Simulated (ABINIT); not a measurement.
# GeI2 (P-3m1) in ABINIT: reference runs

Reference runs on GeI2: the cell as given and a disturbed copy.

All numbers are computed with ABINIT 10.8.3 (patched build); they aren't measurements. Logs are shortened: lines on timing, memory, paths and dates and some standing lists are left out, and cuts for length are marked. The log counts tension as positive stress, the text compression.

## 1. The structure

It takes space group P-3m1 (No. 164, trigonal). Conventional cell: a = 4.130 Å, b = 4.130 Å, c = 6.790 Å, α = 90.00°, β = 90.00°, γ = 120.00°. Around I (site symmetry 3m) lie 3 Ge at 2.93 Å. Ge (site symmetry -3m) has 6 I at 2.93 Å as nearest neighbours.

## 2. Single point, PBE

File run.abi:

```
# Pseudopotentials
pp_dirpath "./"
pseudos "I.GGA_PBE-JTH.xml, Ge.GGA_PBE-JTH.xml"

# Structure
structure "poscar:POSCAR"
natom 3

# Plane-wave basis
ecut 22.0
pawecutdg 44.0

# k points
kptopt 1
ngkpt 8 8 4
nshiftk 1
shiftk 0.0 0.0 0.0

# Exchange and correlation
ixc 11

# Bands and occupations
nband 18
occopt 3
tsmear 0.05 eV

# SCF cycle
nstep 100
tolvrs 1.0e-9

# Output
iomode 3
prtwf 0
prteig 0
prtebands 0
enunit 2
prtden 1
prtvha 1
prtvclmb 1
prtpot 1
```

File POSCAR:

```
GeI2
1.0
    4.1300000000      0.0000000000      0.0000000000
   -2.0650000000      3.5766849176      0.0000000000
    0.0000000000      0.0000000000      6.7900000000
I Ge
2 1
Direct
    0.6666666667      0.3333333333      0.7500000000  I
    0.3333333333      0.6666666667      0.2500000000  I
    0.0000000000      0.0000000000      0.0000000000  Ge
```

Potentials or basis: JTH PAW PBE v2.0.

Run with:

```bash
$ abinit run.abi > log 2>&1
```

run.abo:

```text
.Version 10.8.3 of ABINIT
 Symmetries : space group P-3 m 1 (#164); Bravais hP (primitive hexag.)
================================================================================
 Values of the parameters that define the memory need of the present run
     intxc =       0    ionmov =       0      iscf =      17    lmnmax =      18
     lnmax =       6     mgfft =      60  mpssoang =       3    mqgrid =    3832
     natom =       3  nloc_mem =       2    nspden =       1   nspinor =       1
    nsppol =       1      nsym =      12    n1xccc =       1    ntypat =       2
    occopt =       3   xclevel =       2
       mpw =        3356          nfft =       77760          nkpt =          35
 PAW method is used; the additional fine FFT grid is defined by:
   mgfftf=        80    nfftf =    184320
================================================================================
================================================================================

--------------------------------------------------------------------------------
------------- Echo of variables that govern the present computation ------------
--------------------------------------------------------------------------------
 -outvars: echo values of preprocessed input variables --------
            acell      1.0000000000E+00  1.0000000000E+00  1.0000000000E+00 Bohr
              amu      1.26904470E+02  7.26100000E+01
             ecut      2.20000000E+01 Hartree
           enunit           2
              ixc          11
         kptrlatt        8    0    0      0    8    0      0    0    4
          kptrlen      5.13249616E+01
            natom           3
            nband          18
            ngfft          36      36      60
          ngfftdg          48      48      80
             nkpt          35
            nstep         100
             nsym          12
           ntypat           2
           occopt           3
        pawecutdg      4.40000000E+01 Hartree
         pawxcdev           0
        prtebands           0
           prteig           0
           prtpot           1
         prtvclmb           1
           prtvha           1
            prtwf           0
            rprim      7.8045689000E+00  0.0000000000E+00  0.0000000000E+00
                      -3.9022844500E+00  6.7589549329E+00  0.0000000000E+00
                       0.0000000000E+00  0.0000000000E+00  1.2831240395E+01
          spgroup         164
           tolvrs      1.00000000E-09
           tsmear      1.83746611E-03 Hartree
            typat      1  1  2
           useylm           1
           xangst      2.0650000000E+00  1.1922283059E+00  5.0925000000E+00
                      -3.8975620393E-16  2.3844566117E+00  1.6975000000E+00
                       0.0000000000E+00  0.0000000000E+00  0.0000000000E+00
            xcart      3.9022844500E+00  2.2529849776E+00  9.6234302962E+00
                      -7.3653248130E-16  4.5059699553E+00  3.2078100987E+00
                       0.0000000000E+00  0.0000000000E+00  0.0000000000E+00
             xred      6.6666666667E-01  3.3333333333E-01  7.5000000000E-01
                       3.3333333333E-01  6.6666666667E-01  2.5000000000E-01
                       0.0000000000E+00  0.0000000000E+00  0.0000000000E+00
            znucl       53.00000   32.00000

================================================================================

 chkinp: Checking input parameters for consistency.

================================================================================
== DATASET  1 ==================================================================

--- !DatasetInfo
iteration_state: {dtset: 1, }
dimensions: {natom: 3, nkpt: 35, mband: 18, nsppol: 1, nspinor: 1, nspden: 1, mpw: 3356, }
cutoff_energies: {ecut:  22.0, pawecutdg:  44.0, }
electrons: {nelect:   2.80000000E+01, charge:   0.00000000E+00, occopt:   3.00000000E+00, tsmear:   1.83746611E-03, }
meta: {optdriver: 0, ionmov: 0, optcell: 0, iscf: 17, paral_kgb: 0, }
...

 Exchange-correlation functional for the present dataset will be:
  GGA: Perdew-Burke-Ernzerhof functional - ixc=11
  J.P.Perdew, K.Burke, M.Ernzerhof, PRL 77, 3865 (1996)

 Real(R)+Recip(G) space primitive vectors, cartesian coordinates (Bohr,Bohr^-1):
 R(1)=  7.8045689  0.0000000  0.0000000  G(1)=  0.1281301  0.0739759  0.0000000
 R(2)= -3.9022844  6.7589549  0.0000000  G(2)=  0.0000000  0.1479519  0.0000000
 R(3)=  0.0000000  0.0000000 12.8312404  G(3)=  0.0000000  0.0000000  0.0779348
 Unit cell volume ucvol=  6.7685729E+02 bohr^3
 Angles (23,13,12)=  9.00000000E+01  9.00000000E+01  1.20000000E+02 degrees

[... 74 lines left out ...]
- [ -1.38501043E-04,   0.00000000E+00,   0.00000000E+00, ]
- [  0.00000000E+00,  -1.38501043E-04,   0.00000000E+00, ]
- [  0.00000000E+00,   0.00000000E+00,  -1.33003486E-04, ]
pressure_GPa:   4.0209E+00
xred      :
- [  6.6667E-01,   3.3333E-01,   7.5000E-01,  I]
- [  3.3333E-01,   6.6667E-01,   2.5000E-01,  I]
- [  0.0000E+00,   0.0000E+00,   0.0000E+00, Ge]
cartesian_forces: # hartree/bohr
- [  3.44559605E-29,   1.66018389E-28,  -9.48591099E-03, ]
- [ -3.45458065E-29,  -1.12848932E-28,   9.48591099E-03, ]
- [  8.98460508E-32,  -5.31694576E-29,   5.78241159E-19, ]
force_length_stats: {min:   5.78241159E-19, max:   9.48591099E-03, mean:   6.32394066E-03, }
...

 Integrated electronic density in atomic spheres:
 ------------------------------------------------
 Atom  Sphere_radius  Integrated_density
    1        2.30022          3.98894689
    2        2.30022          3.98894689
    3        2.30477         12.07859275

================================================================================

 ----iterations are completed or convergence reached----

 Mean square residual over all n,k,spin=   54.608E-10; max=  20.872E-07
 reduced coordinates (array xred) for    3 atoms
       0.666666666667      0.333333333333      0.750000000000
       0.333333333333      0.666666666667      0.250000000000
       0.000000000000      0.000000000000      0.000000000000
 rms dE/dt=  5.7377E-02; max dE/dt=  1.2172E-01; dE/dt below (all hartree)
    1      -0.000000000000     -0.000000000000      0.121716004324
    2       0.000000000000      0.000000000000     -0.121716004324
    3      -0.000000000000      0.000000000000      0.000000000000

 cartesian coordinates (angstrom) at end:
    1      2.06500000000000     1.19222830586667     5.09250000000000
    2     -0.00000000000000     2.38445661173333     1.69750000000000
    3      0.00000000000000     0.00000000000000     0.00000000000000

 cartesian forces (hartree/bohr) at end:
    1      0.00000000000000     0.00000000000000    -0.00948591099362
    2     -0.00000000000000    -0.00000000000000     0.00948591099362
    3      0.00000000000000    -0.00000000000000     0.00000000000000
 frms,max,avg= 4.4717013E-03 9.4859110E-03   0.000E+00  0.000E+00  0.000E+00 h/b

 cartesian forces (eV/Angstrom) at end:
    1      0.00000000000000     0.00000000000000    -0.48778515551919
    2     -0.00000000000000    -0.00000000000000     0.48778515551919
    3      0.00000000000000    -0.00000000000000     0.00000000000000
 frms,max,avg= 2.2994413E-01 4.8778516E-01   0.000E+00  0.000E+00  0.000E+00 e/A
 length scales=  1.000000000000  1.000000000000  1.000000000000 bohr
              =  0.529177210544  0.529177210544  0.529177210544 angstroms
 Fermi (or HOMO) energy (hartree) =  -0.03657   Average Vxc (hartree)=  -0.31982
 Eigenvalues (hartree) for nkpt=  35  k points:
 kpt#   1, nband= 18, wtk=  0.00391, kpt=  0.0000  0.0000  0.0000 (reduced coord)
  -0.96646   -0.96646   -0.96632   -0.96621   -0.96621   -0.56778   -0.52780   -0.33484
  -0.12534   -0.12534   -0.11962   -0.11962   -0.11845   -0.11831    0.00383    0.02481
   0.02481    0.16473
      occupation numbers for kpt#   1
   2.00000    2.00000    2.00000    2.00000    2.00000    2.00000    2.00000    2.00000
   2.00000    2.00000    2.00000    2.00000    2.00000    2.00000    0.00000    0.00000
   0.00000    0.00000
 prteigrs : prtvol=0 or 1, do not print more k-points.

 Fermi (or HOMO) energy (eV) =  -0.99516   Average Vxc (eV)=  -8.70282
 Eigenvalues (   eV  ) for nkpt=  35  k points:
 kpt#   1, nband= 18, wtk=  0.00391, kpt=  0.0000  0.0000  0.0000 (reduced coord)
 -26.29874  -26.29874  -26.29492  -26.29193  -26.29193  -15.45004  -14.36212   -9.11148
  -3.41057   -3.41057   -3.25504   -3.25504   -3.22307   -3.21946    0.10419    0.67509
   0.67509    4.48265
 prteigrs : prtvol=0 or 1, do not print more k-points.

--- !EnergyTerms
iteration_state     : {dtset: 1, }
comment             : Components of total free energy in Hartree
kinetic             :  1.33059540078640E+01
hartree             :  3.59711175254852E+01
xc                  : -1.08345800197537E+01
Ewald energy        : -5.79345246649665E+01
psp_core            :  7.71633616244424E+00
local_psp           : -1.02709470210607E+02
PAW spherical_terms : -4.45631004118781E+00
internal            : -1.18941477240722E+02
'-kT*entropy'       : -1.45273963891466E-11
total_energy        : -1.18941477240737E+02
total_energy_eV     : -3.23656247786524E+03
...

--- !EnergyTermsDC
iteration_state     : {dtset: 1, }
comment             : '"Double-counting" decomposition of free energy'
band_energy         : -1.43550178981961E+01
Ewald energy        : -5.79345246649665E+01
psp_core            :  7.71633616244424E+00
xc_dc               : -3.63006107996257E+01
PAW spherical_terms : -1.80676700211857E+01
internal            : -1.18941487221530E+02
'-kT*entropy'       : -1.45273963891466E-11
total_energy_dc     : -1.18941487221544E+02
total_energy_dc_eV  : -3.23656274945685E+03
...

--- !EnergyTermsWithPAWCore
iteration_state     : {dtset: 1, }
comment             : 'Components of total free energy, including PAW core contributions'
Total energy        : -1.63319350803325E+04
Total energy DC     : -1.63319350903133E+04
Total energy (eV)   : -4.44414593615214E+05
Total energy DC (eV): -4.44414593886806E+05
...

 Cartesian components of stress tensor (hartree/bohr^3)
  sigma(1 1)= -1.38501043E-04  sigma(3 2)=  0.00000000E+00
  sigma(2 2)= -1.38501043E-04  sigma(3 1)=  0.00000000E+00
  sigma(3 3)= -1.33003486E-04  sigma(2 1)=  0.00000000E+00

-Cartesian components of stress tensor (GPa)         [Pressure=  4.0209E+00 GPa]
- sigma(1 1)= -4.07484137E+00  sigma(3 2)=  0.00000000E+00
- sigma(2 2)= -4.07484136E+00  sigma(3 1)=  0.00000000E+00
- sigma(3 3)= -3.91309767E+00  sigma(2 1)=  0.00000000E+00

== END DATASET(S) ==============================================================
================================================================================

 -outvars: echo values of variables after computation  --------
            acell      1.0000000000E+00  1.0000000000E+00  1.0000000000E+00 Bohr
           etotal     -1.1894148722E+02
            fcart      3.4455960466E-29  1.6601838941E-28 -9.4859109936E-03
                      -3.4545806516E-29 -1.1284893178E-28  9.4859109936E-03
                       8.9846050758E-32 -5.3169457631E-29  5.7824115866E-19
            rprim      7.8045689000E+00  0.0000000000E+00  0.0000000000E+00
                      -3.9022844500E+00  6.7589549329E+00  0.0000000000E+00
                       0.0000000000E+00  0.0000000000E+00  1.2831240395E+01
           strten     -1.3850104293E-04 -1.3850104274E-04 -1.3300348644E-04
                       0.0000000000E+00  0.0000000000E+00  0.0000000000E+00
           xangst      2.0650000000E+00  1.1922283059E+00  5.0925000000E+00
                      -3.8975620393E-16  2.3844566117E+00  1.6975000000E+00
                       0.0000000000E+00  0.0000000000E+00  0.0000000000E+00
             xred      6.6666666667E-01  3.3333333333E-01  7.5000000000E-01
                       3.3333333333E-01  6.6666666667E-01  2.5000000000E-01
                       0.0000000000E+00  0.0000000000E+00  0.0000000000E+00
 Calculation completed.
```

It took 65 s on 1 thread of Arm Neoverse V2, shared host; peak memory 0.21 GiB.

What came out:

| Quantity | Value |
| --- | --- |
| Free energy | -3236.5627 eV |
| Pressure | 4.0 GPa |
| Largest force | 0.488 eV/Å |
| Band gap on the k mesh | 1.90 eV, indirect (least direct gap 1.94 eV) |
| Valence electrons inside the program's atomic spheres | I 3.99; Ge 12.08 |

Forces in eV/Å, atoms in the order of the input:
```
I    0.000  0.000 -0.488
I    0.000  0.000  0.488
Ge   0.000  0.000  0.000
```

Levels at points of the mesh, in eV from the valence-band top:
| k point | band 12 | band 13 | band 14 | band 15 | band 16 | band 17 |
| --- | --- | --- | --- | --- | --- | --- |
| (0.00, 0.00, 0.00) | -1.24 | -1.21 | -1.21 | 2.12 | 2.69 | 2.69 |
| (0.50, 0.00, 0.00) | -2.22 | -1.25 | -0.77 | 2.47 | 3.29 | 4.50 |
| (0.00, 0.00, 0.50) | -1.11 | -1.11 | -0.04 | 1.90 | 2.50 | 2.50 |
| (0.50, 0.00, 0.50) | -1.84 | -1.56 | -1.22 | 2.96 | 3.17 | 3.80 |

Caveat: spin-orbit coupling is left out, which moves the levels of the heavy elements; the cell's inner coordinates are idealised or old, which leaves forces on the atoms; this functional lacks dispersion, which binds the layers, so the pressure and a relaxed spacing across them are unreliable.

(Continued in part 2 of 2.)
